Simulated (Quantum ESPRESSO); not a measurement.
# TiSe (P4/nmm) in Quantum ESPRESSO: reference runs, part 2 of 2

Quantum ESPRESSO 7.5. The steps go on from the part before.

## 3. Single point, PBE (atoms moved at random, drawn with an rms of 0.05 Å)

The input, pw.in:

```
&CONTROL
  calculation = 'scf'
  prefix = 'pwscf'
  outdir = './tmp'
  pseudo_dir = './pseudo'
  tprnfor = .true.
  tstress = .true.
  disk_io = 'nowf'
/
&SYSTEM
  ibrav = 0
  nat = 4
  ntyp = 2
  ecutwfc = 55
  ecutrho = 440
  nbnd = 26
  occupations = 'smearing'
  smearing = 'fd'
  degauss = 0.00367493
/
&ELECTRONS
  conv_thr = 8d-10
  electron_maxstep = 120
  mixing_beta = 0.5
/
ATOMIC_SPECIES
Se    78.9710 Se_pbe_v1.uspp.F.UPF
Ti    47.8670 ti_pbe_v1.4.uspp.F.UPF
CELL_PARAMETERS angstrom
   4.1783570000    0.0000000000    0.0000000000
   0.0000000000    4.1783570000    0.0000000000
   0.0000000000    0.0000000000    5.9844230000
ATOMIC_POSITIONS crystal
Se     0.0029870000    0.5039500000    0.7609760000
Se     0.4927440000   -0.0047480000    0.2369490000
Ti    -0.0016240000   -0.0001860000    0.0038630000
Ti     0.5008250000    0.5029850000    0.0057020000
K_POINTS automatic
7 7 5 0 0 0
```

Potentials or basis: SSSP 1.3 efficiency PBE.

Started as:

```sh
$ OMP_NUM_THREADS=1 pw.x -in pw.in > pw.out
```

pw.out:

```text
This program is part of the open-source Quantum ESPRESSO suite
     for quantum simulation of materials; please cite
[... 6 lines left out ...]
     --------------------
     sticks:   dense  smooth     PW     G-vecs:    dense   smooth      PW
     Sum        2185    1093    305               109787    38945    5973

     Using Slab Decomposition

     bravais-lattice index     =            0
     lattice parameter (alat)  =       7.8960  a.u.
     unit-cell volume          =     705.0663 (a.u.)^3
     number of atoms/cell      =            4
     number of atomic types    =            2
     number of electrons       =        36.00
     number of Kohn-Sham states=           26
     kinetic-energy cutoff     =      55.0000  Ry
     charge density cutoff     =     440.0000  Ry
     scf convergence threshold =      8.0E-10
     mixing beta               =       0.5000
     number of iterations used =            8  plain     mixing
     Exchange-correlation=  SLA  PW   PBX  PBC
                           (   1   4   3   4   0   0   0)

     celldm(1)=   7.895950  celldm(2)=   0.000000  celldm(3)=   0.000000
     celldm(4)=   0.000000  celldm(5)=   0.000000  celldm(6)=   0.000000

     crystal axes: (cart. coord. in units of alat)
               a(1) = (   1.000000   0.000000   0.000000 )
               a(2) = (   0.000000   1.000000   0.000000 )
               a(3) = (   0.000000   0.000000   1.432243 )

     reciprocal axes: (cart. coord. in units 2 pi/alat)
               b(1) = (  1.000000  0.000000  0.000000 )
               b(2) = (  0.000000  1.000000  0.000000 )
               b(3) = (  0.000000  0.000000  0.698205 )

     PseudoPot. # 1 for Se read from file:
     Se_pbe_v1.uspp.F.UPF
     Pseudo is Ultrasoft + core correction, Zval =  6.0
     Generated by new atomic code, or converted to UPF format
     Using radial grid of  877 points,  6 beta functions with:
                l(1) =   0
                l(2) =   0
                l(3) =   1
                l(4) =   1
                l(5) =   2
                l(6) =   2
     Q(r) pseudized with  8 coefficients,  rinner =    1.300   1.300   1.300
                                                       1.300   1.300

     PseudoPot. # 2 for Ti read from file:
     ti_pbe_v1.4.uspp.F.UPF
     Pseudo is Ultrasoft + core correction, Zval = 12.0
     Generated by new atomic code, or converted to UPF format
     Using radial grid of  851 points,  6 beta functions with:
                l(1) =   0
                l(2) =   0
                l(3) =   1
                l(4) =   1
                l(5) =   2
                l(6) =   2
     Q(r) pseudized with  6 coefficients,  rinner =    1.000   1.000   1.000
                                                       1.000   1.000

     atomic species   valence    mass     pseudopotential
     Se                6.00    78.97100     Se( 1.00)
     Ti               12.00    47.86700     Ti( 1.00)

     No symmetry found

   Cartesian axes

     site n.     atom                  positions (alat units)
         1        Se     tau(   1) = (   0.0029870   0.5039500   1.0899026  )
         2        Se     tau(   2) = (   0.4927440  -0.0047480   0.3393686  )
         3        Ti     tau(   3) = (  -0.0016240  -0.0001860   0.0055328  )
         4        Ti     tau(   4) = (   0.5008250   0.5029850   0.0081667  )

     number of k points=   123  Fermi-Dirac smearing, width (Ry)=  0.0037

     Number of k-points >= 100: set verbosity='high' to print them.

     Dense  grid:   109787 G-vectors     FFT dimensions: (  54,  54,  75)

     Smooth grid:    38945 G-vectors     FFT dimensions: (  40,  40,  54)

     Check: negative core charge=   -0.000002

     Initial potential from superposition of free atoms

     starting charge      33.9998, renormalised to      36.0000

     negative rho (up, down):  2.545E-03 0.000E+00
     Starting wfcs are   28 randomized atomic wfcs

     Self-consistent Calculation

     iteration #  1     ecut=    55.00 Ry     beta= 0.50
     Davidson diagonalization with overlap
     ethr =  1.00E-02,  avg # of iterations =  3.0

     Threshold (ethr) on eigenvalues was too large:
     Diagonalizing with lowered threshold

     Davidson diagonalization with overlap
     ethr =  9.88E-04,  avg # of iterations =  1.4

     negative rho (up, down):  2.158E-03 0.000E+00

     total energy              =    -325.86925262 Ry
     estimated scf accuracy    <       0.38982191 Ry

     iteration #  2     ecut=    55.00 Ry     beta= 0.50
     Davidson diagonalization with overlap
     ethr =  1.08E-03,  avg # of iterations =  2.0

     negative rho (up, down):  1.852E-03 0.000E+00

     total energy              =    -325.94236129 Ry
     estimated scf accuracy    <       0.02367191 Ry

     iteration #  3     ecut=    55.00 Ry     beta= 0.50
     Davidson diagonalization with overlap
     ethr =  6.58E-05,  avg # of iterations =  4.1
[... 69 lines left out ...]
     iteration # 11     ecut=    55.00 Ry     beta= 0.50
     Davidson diagonalization with overlap
     ethr =  2.59E-11,  avg # of iterations =  3.4

     negative rho (up, down):  1.390E-03 0.000E+00

     total energy              =    -325.95176316 Ry
     estimated scf accuracy    <          1.2E-09 Ry

     iteration # 12     ecut=    55.00 Ry     beta= 0.50
     Davidson diagonalization with overlap
     ethr =  3.20E-12,  avg # of iterations =  4.3

     negative rho (up, down):  1.390E-03 0.000E+00

     End of self-consistent calculation

     Number of k-points >= 100: set verbosity='high' to print the bands.

     the Fermi energy is     6.8894 ev

!    total energy              =    -325.95176316 Ry
     estimated scf accuracy    <          3.8E-10 Ry
     smearing contrib. (-TS)   =      -0.00236266 Ry
     internal energy E=F+TS    =    -325.94940050 Ry

     The total energy is F=E-TS. E is the sum of the following terms:
     one-electron contribution =    -199.22628511 Ry
     hartree contribution      =     107.66802204 Ry
     xc contribution           =     -95.65280972 Ry
     ewald contribution        =    -138.73832771 Ry

     convergence has been achieved in  12 iterations

     negative rho (up, down):  1.390E-03 0.000E+00

     Forces acting on atoms (cartesian axes, Ry/au):

     atom    1 type  1   force =    -0.00314239   -0.00503691    0.00784486
     atom    2 type  1   force =     0.00853256    0.01136909    0.01532281
     atom    3 type  2   force =    -0.00588021    0.00596671   -0.01001983
     atom    4 type  2   force =     0.00049003   -0.01229888   -0.01314784

     Total force =     0.032071     Total SCF correction =     0.000007

     Computing stress (Cartesian axis) and pressure

     negative rho (up, down):  1.390E-03 0.000E+00
          total   stress  (Ry/bohr**3)                   (kbar)     P=        2.36
  -0.00000263  -0.00000158   0.00004311           -0.39       -0.23        6.34
  -0.00000158   0.00002334   0.00006094           -0.23        3.43        8.96
   0.00004311   0.00006094   0.00002745            6.34        8.96        4.04

=------------------------------------------------------------------------------=
   JOB DONE.
=------------------------------------------------------------------------------=
```

Run time: 3.6 min. Hardware: 1 thread of Intel Xeon 6975P-C (Granite Rapids), shared host; peak memory 0.64 GiB.

What came out:

```yaml
Free_energy: -4434.7997 eV
Pressure: 0.2 GPa
Largest_force: 0.537 eV/Å
Band_gap_on_the_k_mesh: none (metal or under the smearing width)
```

Forces on the atoms (eV/Å):
```
Se  -0.081 -0.130  0.202
Se   0.219  0.292  0.394
Ti  -0.151  0.153 -0.258
Ti   0.013 -0.316 -0.338
```

Levels at points of the mesh, in eV from the Fermi level:
```csv
k point,band 16,band 17,band 18,band 19,band 20,band 21
"(0.00, 0.00, 0.00)",-3.37,-1.34,0.73,0.80,1.11,1.44
```
